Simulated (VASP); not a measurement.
Write the native input for VASP 6.6.1 that does the following.

```yaml
Task: relaxation of cell and atoms
Functional: LDA
Potentials_or_basis: VASP PAW LDA potentials, release 64 (Hg, S)
Cutoff: 600 eV
k_mesh: 9 × 9 × 3
Occupations: gaussian, width 0.03 eV
Spin: no spin polarisation
Further_INCAR_settings: ALGO = Normal; EDIFF = 1e-06; IBRION = 2; EDIFFG = -0.01; NSW = 90; ISIF = 3
```

The structure of HgS lies in POSCAR:

```
HgS
1.0
    4.1450000000      0.0000000000      0.0000000000
   -2.0725000000      3.5896752987      0.0000000000
    0.0000000000      0.0000000000      9.4960000000
Hg S
3 3
Direct
    0.7198000000      0.0000000000      0.6666666667
    0.0000000000      0.7198000000      0.3333333333
    0.2802000000      0.2802000000      0.0000000000
    0.4889000000      0.0000000000      0.1666666667
    0.0000000000      0.4889000000      0.8333333333
    0.5111000000      0.5111000000      0.5000000000
```

Measurements of this composition are mostly on another form, of space group No. 152.

The input as run:

INCAR

```
  PREC = Accurate
  ENCUT = 600
  EDIFF = 1E-6
  ISMEAR = 0
  SIGMA = 0.03
  LREAL = False
  LASPH = True
  NELM = 80
  ALGO = Normal
  ISIF = 3
  LWAVE = False
  LCHARG = False
  IBRION = 2
  NSW = 90
  EDIFFG = -0.01
  KPAR = 2
```

KPOINTS

```
Automatic mesh
0
Gamma
  9 9 3
```

Potentials or basis: VASP PAW LDA potentials, release 64 (Hg, S).

Launch:

```bash
$ cat potpaw_LDA.64/Hg/POTCAR potpaw_LDA.64/S/POTCAR > POTCAR
$ mpirun -np 2 vasp_std > vasp.out
```

Results of the run:

| Quantity | Value |
| --- | --- |
| Relaxed volume | 21.88 Å³/atom |
| Relaxed cell | a = 4.039 Å, b = 4.039 Å, c = 9.293 Å, α = 90.00°, β = 90.00°, γ = 120.00° |
| Space group after relaxing (to 0.05 Å) | P3_221 (No. 154) |
| Energy gained by relaxing | 12.8 meV/atom |
| Ionic steps | 26 |
| Pressure after relaxing | -0.1 GPa |
| Largest force after relaxing | 0.009 eV/Å |
| Band gap on the k mesh | 0.87 eV, indirect (least direct gap 0.92 eV) |

Caveat: spin-orbit coupling is left out, which moves the levels of the heavy elements; an odd mesh through Γ misses points on the zone boundary, where band edges often lie.

Wall time 17 min on 2 MPI ranks on Intel(R) Xeon(R) Platinum 8259CL CPU @ 2.50GHz (Skylake/Cascade Lake), on a shared host, peak memory 0.34 GiB a rank.
